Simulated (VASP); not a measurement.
The system is Ba2NF.

```
Ba F N
1.0
     4.10820    0.00000    0.00000
     0.00000    4.10820    0.00000
     0.00000    0.00000    5.59876
Ba F N
2 1 1
Direct
  0.50000 0.50000 0.50000
  0.00000 0.00000 0.00000
  0.50000 0.50000 0.00000
  0.00000 0.00000 0.50000
```

The cell comes from a database or a generator and needn't be the stable form of this composition.

Base run:

| Quantity | Value |
| --- | --- |
| Program | VASP 6.6.1 |
| Functional | TPSS |
| Potentials or basis | VASP PAW PBE potentials, release 64 (Ba_sv, F, N) |
| Cutoff | 520 eV |
| k mesh | 5 × 5 × 4 |
| Occupations | fermi-dirac, width 0.05 eV |
| Spin | no spin polarisation |

Its results: pressure -0.7 GPa.

Q: The run is repeated on the same cell with these changes: functional from TPSS to PBEsol. What comes out?

A: Pressure -2.6 GPa.

Caveats: the PAW data sets were made with another functional, which shifts forces and pressure a little.

Wall time of the runs with 4 atoms in the input: PBEsol band structure, 2.1 min; TPSS band structure, 7.3 min. They ran on one MPI rank of AMD EPYC 7R13 (Zen 3). Launch command: `mpirun -np 1 vasp_std > vasp.out`. This isn't a like-for-like benchmark. The hosts were shared with other jobs.
